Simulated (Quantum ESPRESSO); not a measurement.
A run of Quantum ESPRESSO 7.5:

File run.py:

```python
import numpy as np
from ase.calculators.espresso import Espresso, EspressoProfile
from ase.io import read

atoms = read('Ge2Mo.cif')

input_data = {
    'control': {'calculation': 'scf', 'prefix': 'pwscf', 'outdir': './tmp', 'tprnfor': True, 'tstress': True, 'disk_io': 'low'},
    'system': {'ecutwfc': 45.0, 'ecutrho': 360.0, 'nbnd': 30, 'occupations': 'smearing', 'smearing': 'fd', 'degauss': 0.00367493, 'vdw_corr': 'grimme-d3', 'dftd3_version': 3},
    'electrons': {'conv_thr': 6e-10, 'electron_maxstep': 120, 'mixing_beta': 0.5},
}
pseudopotentials = {'Mo': 'mo_pbesol_v1.uspp.F.UPF', 'Ge': 'ge_pbesol_v1.4.uspp.F.UPF'}
profile = EspressoProfile(command='mpirun -n 2 pw.x -nk 2', pseudo_dir='pseudo')
dft = Espresso(profile=profile, input_data=input_data, pseudopotentials=pseudopotentials, kpts=(6, 6, 6), koffset=(0, 0, 0))
atoms.calc = dft

from ase.optimize import LBFGS
from ase.filters import FrechetCellFilter
done = LBFGS(FrechetCellFilter(atoms), trajectory='opt.traj').run(fmax=0.02, steps=30)
print('converged', done)
print('cell (A)', np.round(atoms.cell.cellpar(), 5))
print(f'energy {atoms.get_potential_energy():.8f} eV')
print('forces (eV/A)')
print(np.round(atoms.get_forces(), 6))
print('stress (eV/A^3, Voigt)')
print(np.round(atoms.get_stress(), 8))
print(f'Fermi level {dft.get_fermi_level():.4f} eV')
```

Ge2Mo.cif

```cif
data_Ge2Mo
_cell_length_a 4.71869073
_cell_length_b 4.71869073
_cell_length_c 4.71869073
_cell_angle_alpha 138.80351425
_cell_angle_beta 138.80351425
_cell_angle_gamma 59.67458091
_space_group_name_H-M_alt 'P1'
_space_group_name_Hall 'P 1'
_space_group_IT_number 1
loop_
_space_group_symop_operation_xyz
'x,y,z'
loop_
_atom_site_label
_atom_site_type_symbol
_atom_site_symmetry_multiplicity
_atom_site_Wyckoff_symbol
_atom_site_fract_x
_atom_site_fract_y
_atom_site_fract_z
_atom_site_occupancy
Mo1 Mo 1 a 0.0000000000 0.0000000000 0.0000000000 1
Ge1 Ge 1 a 0.3383257100 0.3383257100 0.0000000000 1
Ge2 Ge 1 a 0.6616742900 0.6616742900 0.0000000000 1
```

Potentials or basis: GBRV 1.5 PBEsol.

Run with:

```console
$ OMP_NUM_THREADS=1 python run.py
```

Hardware: 2 MPI ranks on Arm Neoverse V2, on a shared host.

Question: How long does it take, and how much memory?

Answer: It took 3.4 min on 2 MPI ranks on Arm Neoverse V2, with other jobs on the host, peak memory 0.3 GiB a rank. Counts: scf iterations 9, k pools 2, bands 30, ion steps 5, k points 68, g dense 33983.
